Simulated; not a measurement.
## NaLaS2, space group R-3m: a calculation of the elastic constants

Computed with an electronic-structure code through its Python package.

Script `nalas2_elastic.py`:
```python
"""Stiffness tensor and moduli of NaLaS2."""

import dft as az
import numpy as np
from pymatgen.core import Lattice, Structure
from pymatgen.io.ase import AseAtomsAdaptor


def main() -> None:
    pmg_structure = Structure(
        Lattice([(2.108521, 1.217355, 6.617156), (-2.108521, 1.217355, 6.617156), (0.0, -2.43471, 6.617156)]),
        ["Na", "La", "S", "S"],
        [
            (0.5, 0.5, 0.5),
            (0.0, 0.0, 0.0),
            (0.745632, 0.745632, 0.745632),
            (0.254368, 0.254368, 0.254368),
        ],
    )
    xtal = az.Crystal.from_ase(AseAtomsAdaptor.get_atoms(pmg_structure))

    base = (
        xtal.calculation()
        .functional("PBEsol")
        .basis(41 * az.Ry)
        .occupations("Fixed")
        .kpoints(6, 6, 6)
    )
    outcome = base.elastic(az.ElasticMode.CLAMPED_ION).run(threads=1, backend="cpu")
    elastic = outcome.elastic

    print(np.array2string(np.round(elastic.c_gpa, 1) + 0.0, suppress_small=True))
    print("Voigt stress of the unstrained cell (GPa, tension positive):", np.round(elastic.sigma0_gpa, 3) + 0.0)
    print("smallest eigenvalue of C:", round(elastic.stability.min_eigenvalue_gpa, 1), "GPa; tensor positive definite:", elastic.stability.min_eigenvalue_gpa > 0)
    # averaged moduli need a positive definite tensor
    if elastic.stability.min_eigenvalue_gpa > 0:
        for name, value in elastic.moduli.to_plain().items():
            print(f"{name:14s} {value:9.3f}")


if __name__ == "__main__":
    main()
```

```console
$ python nalas2_elastic.py
[[103.7  33.1  33.    8.7   0.    0. ]
 [ 33.1 103.7  33.   -8.7   0.    0. ]
 [ 33.1  33.1  63.8   0.    0.    0. ]
 [  8.7  -8.7   0.   34.2   0.    0. ]
 [  0.    0.    0.    0.   34.2   8.7]
 [  0.    0.    0.    0.    8.7  35.3]]
Voigt stress of the unstrained cell (GPa, tension positive): [1.682 1.682 1.57  0.    0.    0.   ]
smallest eigenvalue of C: 26.1 GPa; tensor positive definite: True
k_voigt_gpa       52.200
k_reuss_gpa       49.521
k_hill_gpa        50.860
g_voigt_gpa       32.210
g_reuss_gpa       29.305
g_hill_gpa        30.757
youngs_gpa        76.792
poisson            0.248
```

Notes:
- With fixed filling the reported Fermi level is the top filled level among the k-points of the SCF.
- A positive definite tensor excludes instabilities under uniform strain alone; phonons elsewhere in the zone can still be imaginary.
- The cell stands under -1.6 GPa at these settings.
- These are clamped-ion constants: where atoms have free coordinates under strain, the relaxed-ion ones can be far smaller or negative, so this tensor doesn't settle whether the crystal is stable.
- The structure comes from a database of computed cells and needn't be a stable or known phase.
- The constants belong to the cell that was strained; where it wasn't relaxed first it may be under stress.
- Hardware and time: 4.5 min on 1 thread of Arm Neoverse N1 (shared host), peak memory 0.72 GiB.

(A comment or docstring line of the script was reworded after the run, the code is as it ran.)
